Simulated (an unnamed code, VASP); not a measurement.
**One calculation of AlPt, two programs**

The input INCAR:

```
SYSTEM = AlPt
ALGO = Normal
EDIFF = 1E-6
ENCUT = 520
GGA = PS
ISIF = 2
ISMEAR = 0
LASPH = .True.
LCHARG = .True.
LELF = .True.
LREAL = .False.
LVHAR = .True.
LWAVE = .False.
NELM = 60
PREC = Accurate
SIGMA = 0.1
```

File KPOINTS:

```
k-points
0
Gamma
  9 9 9
  0 0 0
```

POSCAR

```
AlPt
1.0
    3.0915460000      0.0000000000      0.0000000000
    0.0000000000      3.0915460000      0.0000000000
    0.0000000000      0.0000000000      3.0915460000
Pt Al
1 1
Direct
    0.5000000000      0.5000000000      0.5000000000
    0.0000000000      0.0000000000      0.0000000000
```

Contents of input.yaml:

```yaml
crystal:
  lattice:
    - [3.091546, 0.0, 0.0]
    - [0.0, 3.091546, 0.0]
    - [0.0, 0.0, 3.091546]
  atoms:
    - { symbol: Pt, position: [0.5, 0.5, 0.5] }
    - { symbol: Al, position: [0.0, 0.0, 0.0] }
hamiltonian:
  xc: pbesol
  pseudopotentials: { kind: paw }
kpoints:
  mp_grid: { grid: [9, 9, 9] }
scf:
  occupations: { method: gaussian, width: 0.1 }
output:
  forces: true
  stress: true
  eigenvalues: true
```

Measurements of this composition are mostly on another form, of space group No. 198.

Alike in both runs: task single point; functional PBEsol; k mesh 9 × 9 × 9; occupations gaussian, width 0.1 eV; no spin polarisation.

```csv
,VASP,unnamed code
version,VASP 6.6.1,unnamed code
potentials or method,"VASP PAW PBE potentials, release 64 (Pt, Al)",unnamed-code PAW
plane-wave cutoff (eV),520,420
valence electrons in the cell,13,21
```

```tsv
	VASP	unnamed code	unnamed code less VASP
gap on the k mesh at the Fermi level (eV)	none	none	-
pressure (GPa)	-5.8	-5.8	+0.07
```

A gap of «none» marks a metal or a gap that the smearing closes. The functional is the same, so the differences come from potentials, cutoffs and numerics. The two sets of potentials don't hold the same shells in valence.

Caveats: the PAW data sets were made with another functional, which shifts forces and pressure a little (VASP); the PAW data sets come from PBE, with cores solved anew for the run's functional, which leaves a small shift of forces and pressure (unnamed code). The runs have no spin-orbit coupling, so splittings on Pt are missing.

Time and hardware:

|  | VASP | unnamed code |
| --- | --- | --- |
| wall time | not given | 0.57 s |
| run on | 1 core | 2 threads |
| processor | Intel Xeon 6975P-C (Granite Rapids) | Intel Xeon 6975P-C (Granite Rapids) |
| launch command | `mpirun -np 1 vasp_std > vasp.out` | `dft run input.yaml --threads 2 --pin off --max-ram 5632MiB --backend cpu --events-out ev --progress --plain --runs-dir out` |

Each run was timed once on a host shared with other jobs, which can slow it. A run may also have computed things that aren't shown. The unnamed code was a development build.
